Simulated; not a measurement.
A crystal relaxed with r2SCAN has space group I-42d (No. 122) and a = 4.944 Å, c = 7.316 Å.

```
atom  site       x       y       z
  Xx    4a  0.0000  0.0000  0.0000
   O    8d  0.2500  0.5984  0.3750
```

With r2SCAN the gap is 6.56 eV and direct, at Γ. With HSE06 the gap is 7.72 eV and direct, at Γ. Meshes: r2SCAN 8×8×8, HSE06 4×4×4. r2SCAN's ε∞ is 2.1 along x and y, 2.2 along z.

Question: Which element is Xx?
A. Ge
B. C
C. Pb
D. Si

Answer: D. Xx is Si: SiO2 (started from an entry of an open crystallographic database). Si is surrounded by 4 O at 1.61 Å; O is surrounded by 2 Si at 1.61 Å.

Calculated for a static, non-magnetic cell.

The meshes of the hybrids are coarse, so their gaps aren't converged to the digits shown.

Cost: 8 timed runs behind this (inputs of 6 atoms) took 6.5 s to 2.1 min of wall time each (median 20 s), on 2 threads of AMD EPYC 7R13 (Zen 3), plus one NVIDIA H100 GPU for 2 of the runs. The hosts were shared, and the program was a development build.
